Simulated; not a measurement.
A 6-atom cell of YSF (P4/nmm) from a materials database was relaxed with 4 functionals in a PAW code, cell and atoms free, the symmetry of the start kept (meshes: PBE 6×6×4, r2SCAN 6×6×4, PBEsol 6×6×4, LDA 6×6×4). Spin-unpolarised throughout; all numbers are computed.

The r2SCAN result:
```cif
data_structure
_symmetry_space_group_name_H-M 'P4/nmm:1'
_symmetry_Int_Tables_number 129
_cell_length_a 3.7771
_cell_length_b 3.7771
_cell_length_c 6.8197
_cell_angle_alpha 90.000
_cell_angle_beta 90.000
_cell_angle_gamma 90.000
_cell_volume 97.29
loop_
_atom_site_label
_atom_site_type_symbol
_atom_site_symmetry_multiplicity
_atom_site_Wyckoff_symbol
_atom_site_fract_x
_atom_site_fract_y
_atom_site_fract_z
_atom_site_occupancy
Y1 Y 2 c 0.00000 0.50000 0.22697 1
S1 S 2 c 0.00000 0.50000 0.64567 1
F1 F 2 a 0.00000 0.00000 0.00000 1
```

Space group P4/nmm (No. 129), tetragonal; conventional cell a = 3.777 Å, c = 6.820 Å, 16.22 Å³ an atom. Y is surrounded by 4 F at 2.44 Å and 5 S at 2.81–2.86 Å; S is surrounded by 5 Y at 2.81–2.86 Å; F is surrounded by 4 Y at 2.44 Å.

Q: Order the functionals by the relaxed volume, smallest first.
A. PBEsol
B. PBE
C. r2SCAN
D. LDA

A: D (15.29 Å³/atom), A (15.75 Å³/atom), C (16.22 Å³/atom), B (16.43 Å³/atom).

Q: How does the cell change with PBEsol?

A: a = 3.736 Å, c = 6.772 Å; the volume differs by -2.9 % from r2SCAN's. Around Y lie 4 F at 2.42 Å and 5 S at 2.78–2.81 Å; around S lie 5 Y at 2.78–2.81 Å; around F lie 4 Y at 2.42 Å.

Q: What lattice does PBE give?

A: a = 3.788 Å, c = 6.870 Å; the volume differs by +1.3 % from r2SCAN's. Y is surrounded by 4 F at 2.46 Å and 5 S at 2.82–2.85 Å; S is surrounded by 5 Y at 2.82–2.85 Å; F is surrounded by 4 Y at 2.46 Å.

Q: Held at the r2SCAN cell, what mean stress do LDA and PBE find, and does its sign point to their own minimum?

A: Yes. LDA -6.49 GPa, and its relaxed volume is -5.7 % from r2SCAN's; PBE +1.48 GPa, and its relaxed volume is +1.3 % from r2SCAN's. Compression counts positive, so a positive stress asks for a larger cell.

Wall time of the runs with 6 atoms in the input: LDA single point, 2.2 s; PBE band structure, 3 s; PBE relaxation, 7.3 s; LDA relaxation, 9.4 s; PBEsol relaxation, 12 s; r2SCAN relaxation, 15 s. They ran on 4 threads of Arm Neoverse V2. Launch command: `dft run input.yaml --threads 4 --pin off --max-ram 5529MiB --backend cpu --events-out ev --progress --plain --runs-dir out`. This isn't a like-for-like benchmark. The hosts were shared, and the program was a development build.
